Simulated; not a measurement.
# SrN2: frozen-core PAW against all-electron methods

```
Sr N
1.0
    -1.90595    1.90595    3.14130
     1.90595   -1.90595    3.14130
     1.90595    1.90595   -3.14130
Sr N
1 2
Cartesian
  0.0000 0.0000 0.0000
  0.0000 0.0000 2.5281
  0.0000 0.0000 3.7545
```

Atom numbers follow the list: Sr1, N2, N3.

The geometry is COD entry 1534678, unchecked; take it as a test cell.

All numbers are computed: DFT, PBEsol, PAW with the program's default frozen-core files, scalar-relativistic; DFT, PBEsol, all-electron PAW with datasets made for the crystal, scalar-relativistic; DFT, PBEsol, all-electron LAPW, scalar-relativistic.

For PAW: a Γ-centred 11×11×11 k mesh, Fermi–Dirac smearing of 0.01 eV, cutoff 420 eV, no spin polarisation; the PAW files were made with PBE, and the program remakes their frozen cores for this functional. The crystal-made all-electron datasets (AE datasets) take a cutoff of 940 eV at this cell. LAPW targets a basis error of 0.5 meV/atom. The runs share mesh, smearing and spin set-up. Plane-wave (PAW) pressures include the program's estimate of the Pulay term.

Stress and pressure are positive in compression.

Levels count from the Fermi level.

```csv
quantity,PAW,AE datasets,LAPW
pressure (GPa),-0.89,-0.84,-0.84
stress xx (GPa),-1.84,-1.81,-1.81
stress zz (GPa),1.00,1.11,1.11
"force on N2, z (eV/Å)",-1.308,-1.338,-1.338
highest filled level at N (eV),-0.078,-0.078,-0.078
lowest empty level at N (eV),0.602,0.602,0.602
highest filled level at S (eV),-6.325,-6.320,-6.320
lowest empty level at S (eV),0.352,0.352,0.352
highest filled level at Γ (eV),-1.004,-1.005,-1.005
lowest empty level at Γ (eV),1.928,1.928,1.928
```

PAW's pressure differs from the LAPW value by -0.05 GPa.

Cost: 3 timed runs behind this (inputs of 3 atoms) took 37 s to 4.1 min of wall time each, on one thread of Intel Xeon Platinum 8259CL (Skylake/Cascade Lake). Launch command: `dft run input.yaml --threads 1 --pin off --max-ram 4096MiB --backend cpu --events-out ev --progress --plain --runs-dir out`. The hosts were shared, and the program was a development build.
